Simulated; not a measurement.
Write the native input for the program that does the following.

- Task: band structure
- Functional: HSE06
- Potentials or basis: built-in PAW
- Cutoff: 420 eV (not typed: the program's choice for these potentials)
- k mesh: 5 × 5 × 5
- Occupations: fermi-dirac, width 0.05 eV
- Spin: no spin polarisation
- Path: [["G", "X", "M", "G", "R", "X"], ["M", "R"]]
- Points for each segment of the path: 4

CuPd (Skaergaardite):

```
CELL_PARAMETERS angstrom
2.98800 0.00000 0.00000
0.00000 2.98800 0.00000
0.00000 0.00000 2.98800
ATOMIC_POSITIONS crystal
Pd 0.50000 0.50000 0.50000
Cu 0.00000 0.00000 0.00000
```

These files were run (other wordings do the same):

input

```
crystal:
  lattice:
    - [2.988, 0.0, 0.0]
    - [0.0, 2.988, 0.0]
    - [0.0, 0.0, 2.988]
  atoms:
    - { symbol: Pd, position: [0.5, 0.5, 0.5] }
    - { symbol: Cu, position: [0.0, 0.0, 0.0] }
hamiltonian:
  xc: hse06
  pseudopotentials: { kind: paw }
kpoints:
  mp_grid: { grid: [5, 5, 5] }
  band_path:
    path:
      - [[0.0, 0.0, 0.0], [0.0, 0.5, 0.0], [0.5, 0.5, 0.0], [0.0, 0.0, 0.0], [0.5, 0.5, 0.5], [0.0, 0.5, 0.0]]
      - [[0.5, 0.5, 0.0], [0.5, 0.5, 0.5]]
    npoints: 4
scf:
  occupations: { method: fermi_dirac, width: 0.05 }
  n_extra_bands: 6
output:
  forces: true
  stress: true
  eigenvalues: true
  fatbands: false
  write_density: true
  write_potential: true
  elf: true
  volumetric_format: npy
```

It gave:

* Pressure: 2.2 GPa
* Band gap on the k mesh: none (metal or under the smearing width)

Caveat: the k mesh is coarse (spacing up to 0.42 Å⁻¹), so the values aren't converged, least of all with exact exchange; the pressure holds a Pulay correction of +0.3 GPa for the finite cutoff; the PAW data sets come from PBE, with cores solved anew for the run's functional, which leaves a small shift of forces and pressure; the thresholds are loose for stress.

Run time: 20 s on 1 × NVIDIA H100 80GB HBM3 with 2 threads of AMD EPYC 7R13 Processor (Zen 3) (shared host), peak memory 1.8 GiB.
